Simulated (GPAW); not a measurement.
The system is Te.

```xyz
1
Lattice="2.3059 1.3313 1.6910 -2.3059 1.3313 1.6910 0.0000 -2.6626 1.6910" Properties=species:S:1:pos:R:3 pbc="T T T"
Te    0.0000    0.0000    2.5364
```

This isn't the form of Te at room conditions, which is trigonal, of chains.

```yaml
Program: GPAW 26.7.0
Task: relaxation of cell and atoms
Functional: PBEsol
Potentials_or_basis: PAW data sets generated in the run's folder for this functional
Cutoff: 600 eV
Basis: pw
k_mesh: 7 × 7 × 7
Occupations: fermi-dirac, width 0.05 eV
Spin: no spin polarisation
```

At the start: pressure -0.9 GPa; volume 31.15 Å³/atom.

Q: How do energy, volume and symmetry change on relaxing?

A: Over 6 steps the energy falls by 2.8 meV/atom and the volume is 30.71 Å³/atom (-1.4 %); space group R-3m (No. 166, to 0.05 Å).

The path:
```
step  energy change (eV)  largest force (eV/Å)  pressure (GPa)  volume (Å³)
   1              0.0000                0.0000           -0.93        31.15
   2             -0.0013                0.0000           -0.48        30.91
   3             -0.0020                0.0000            0.10        30.62
   4             -0.0021                0.0000            0.12        30.61
   5             -0.0028                0.0000            0.12        30.68
   6             -0.0028                0.0000            0.03        30.71
```

Final structure:
```
Te
1.0
     2.27681    1.31452    1.71031
    -2.27681    1.31452    1.71031
     0.00000   -2.62904    1.71031
Te
1
Direct
  0.50000 0.50000 0.50000
```

Caveat: the real-space grid changes only in steps as the cell moves.

Time and hardware: the PBEsol cell relaxation behind this took 58 s of wall time on one thread of Arm Neoverse N1. The host was shared with other jobs.
